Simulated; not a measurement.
Crystal: ZnNi.

```
Zn Ni
1.0
     2.90830    0.00000    0.00000
     0.00000    2.90830    0.00000
     0.00000    0.00000    2.90830
Zn Ni
1 1
Direct
  0.50000 0.50000 0.50000
  0.00000 0.00000 0.00000
```

Base run:

* Program: an electronic-structure code
* Functional: PBE
* Potentials or basis: built-in PAW
* Cutoff: 420 eV (not typed: the program's choice for these potentials)
* k mesh: 8 × 8 × 8
* Occupations: fermi-dirac, width 0.05 eV
* Spin: collinear spin, ferromagnetic start
* Starting moments: [0.0, 0.5] μB
* Fixed moment: 0.5 μB

Its results: pressure -1.6 GPa; site moments Zn +0.02; Ni +0.44 μB.

Question: After a change of settings the same cell gave: pressure -2.5 GPa; site moments Zn +0.00; Ni +0.19 μB. Which change was it?
A. fixed moment from 0.5 μB to 1.2 μB; moments at the start from [0.0, 0.5] to [0.0, 1.2]
B. fixed moment from 0.5 μB to 1.5 μB; moments at the start from [0.0, 0.5] to [0.0, 1.5]
C. fixed moment from 0.5 μB to 1 μB; moments at the start from [0.0, 0.5] to [0.0, 1.0]
D. fixed moment from 0.5 μB to 0.2 μB; moments at the start from [0.0, 0.5] to [0.0, 0.2]

Answer: D.

Caveats: the total moment is fixed, so each spin has its own Fermi level; the thresholds are loose for stress.

Timing: 7 timed runs behind this (PBE single point; inputs of 2 atoms) took 1.3 to 1.9 s of wall time each (median 1.6 s), on 2 threads of Arm Neoverse V2. Launch command: `dft run input.yaml --threads 2 --pin off --max-ram 5632MiB --backend cpu --events-out ev --progress --plain --runs-dir out`. The hosts were shared, so the times are rough. The program was a development build.
